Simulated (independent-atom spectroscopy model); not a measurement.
k-ratios are calculated against notional pure-element standards by Monte Carlo with 8000 tracks; absorption is included, secondary fluorescence is not, and H to Be give no line.

Q: At 20 keV and take-off angle 40° a compound of density 4.143 g/cm³ gives the k-ratios Cu Kα 0.506, P Kα 0.0624, S Kα 0.284. It holds only these elements. What is its simplest formula?

A: The composition follows by iterating the matrix correction: Cu₃PS₄, with mass fractions Cu 54.5 %, P 8.9 %, S 36.7 %. The matrix corrections, mass fraction over k-ratio, are Cu 1.08, P 1.42, S 1.29; the escaping fractions of the generated X-rays are Cu 0.98, P 0.59, S 0.65.

Run: 0.62 s of CPU time on 1 thread of Intel(R) Xeon(R) Processor @ 2.60GHz (shared host), peak memory 0.87 GiB. The time includes the standards where they had not yet been cached.
